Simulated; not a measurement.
Property card for Ti2O

Theory: DFT PBE, scalar-relativistic, plane waves, PAW.

Plane waves to 420 eV, a k mesh through Γ of 12×12×12 on the computed 3-atom cell and Gaussian smearing (0.10 eV); no spin polarisation.

The structure is relaxed at this level of theory with its symmetry kept, and needn't be the ground state of this composition.

Space group R-3m (No. 166), trigonal, a = 4.353 Å, c = 7.187 Å. Ti is surrounded by 1 O at 1.90 Å, 3 O at 2.56 Å, 3 Ti at 2.70 Å, 3 Ti at 2.88 Å and 7 Ti at 3.39–3.47 Å; O is surrounded by 2 Ti at 1.90 Å.

```json
{
  "Volume per atom": "88.4 bohr³",
  "Formation energy from the elements' standard states (uncorrected)": "-1.124 eV/atom",
  "Kohn–Sham band gap": "none (metal)",
  "Density of states at the Fermi level": "1.0 states/eV per cell",
  "Orbital (Löwdin) character within 0.5 eV of the Fermi level": "Ti 3d 86 %",
  "Bader charge by site (e)": "Ti (2 in the cell) 0.69, O (1 in the cell) -1.38"
}
```

A magnetic start lost its moments in a first run, so spin was left out; other magnetic orders weren't tried.

Another cell of Ti2O relaxed alike, in P-3m1, lies 0.68 eV/atom lower, so this cell isn't the stable form at this level.

The cell was found from a structure generator's guess, not taken from experiment. Löwdin shares on free-atom orbitals overweight diffuse shells.

Wall-clock times with 3 atoms in the input, where recorded: PBE single point (2 runs), 12 to 58 s each; PBE cell relaxation (2 runs), 56 to 84 s each. They ran on one thread of AMD EPYC 7R43 (Zen 3). Launch command: `dft run input.yaml --threads 1 --pin off --max-ram 2560MiB --backend cpu --events-out ev --progress --plain --runs-dir out`. This isn't a like-for-like benchmark. The hosts were shared, and the program was a development build.
